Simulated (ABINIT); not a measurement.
Runs of ABINIT 10.8.3 (patched build) on GdP. The structure is cubic, space group Fm-3m (No. 225). The conventional cell has a = 5.740 Å, b = 5.740 Å, c = 5.740 Å, α = 90.00°, β = 90.00°, γ = 90.00°. Around Gd (site symmetry m-3m) lie 6 P at 2.87 Å. Around P (site symmetry m-3m) lie 6 Gd at 2.87 Å. The cell comes from a database or a generator and needn't be the stable form of this composition.

| task | level | potentials or basis | U | k mesh | cutoff (eV) | double counting (usepawu) | stop of the response cycle (tolvrs) | acoustic sum rule (asr) | fine-grid cutoff | gap on the mesh (eV) | pressure (GPa) | moment (μB) |
| --- | --- | --- | --- | --- | --- | --- | --- | --- | --- | --- | --- | --- |
| phonons | LDA+U | JTH PAW LDA v2.0 | Gd f U = 5 eV | 4 × 4 × 4, with 4 shifts | 544 | 4 | 1e-09 | 1 | 1088.46 eV | - | -4.8 | (c) |
| single point | PBEsol | JTH PAW PBE v2.0 | - | 6 × 6 × 6 | 408 | - | - | - | 816.342 eV | none | -3.2 | (b) |
| single point | AM05+U | JTH PAW PBE v2.0 | Gd f U = 7 eV | 6 × 6 × 6 | 544 | 2 | - | - | 1088.46 eV | none | -3.0 | 4.98 |
| single point | LDA+U | JTH PAW LDA v2.0 | Gd f U = 5 eV | 6 × 6 × 6 | 544 | 4 | - | - | 1088.46 eV | none | -5.4 | (a) |

Alike in all rows: spin collinear, ferromagnetic start; cell as given; smearing fermi-dirac 0.05 eV.

**Question.** Fill in the values left out.

**Answer.** (a) 1.04; (b) 0.99; (c) 0.87.

Caveats: spin-orbit coupling is left out, which moves the levels of the heavy elements; a cell with one magnetic atom can't hold antiferromagnetic order, which such compounds often take; the moment fell far below its start of 7 μB, so a state of higher moment may lie lower in energy (some runs); the PAW data sets were made with another functional, which shifts forces and pressure a little (some runs); the mesh is coarse for a metal's response (some runs); the cell is more than 3 GPa from zero pressure, which shifts response properties (some runs); without U or exact exchange the f levels are misplaced, which can close gaps and shift moments and volumes (some runs).

A k mesh can miss the band edges, and the runs leave out spin-orbit coupling on Gd.

A gap of «none» marks a metal or a gap under the smearing width.

Runs at the PBE level aren't shown here.

Wall-clock times: PBEsol single point (2 atoms), 2.4 min; LDA+U single point (2 atoms), 2.4 min; AM05+U single point (2 atoms), 4.9 min; LDA+U phonon run, 7.4 min. They ran on one thread of Arm Neoverse V1. Each time covers all that its run computed. The hosts were shared, so the times are rough.
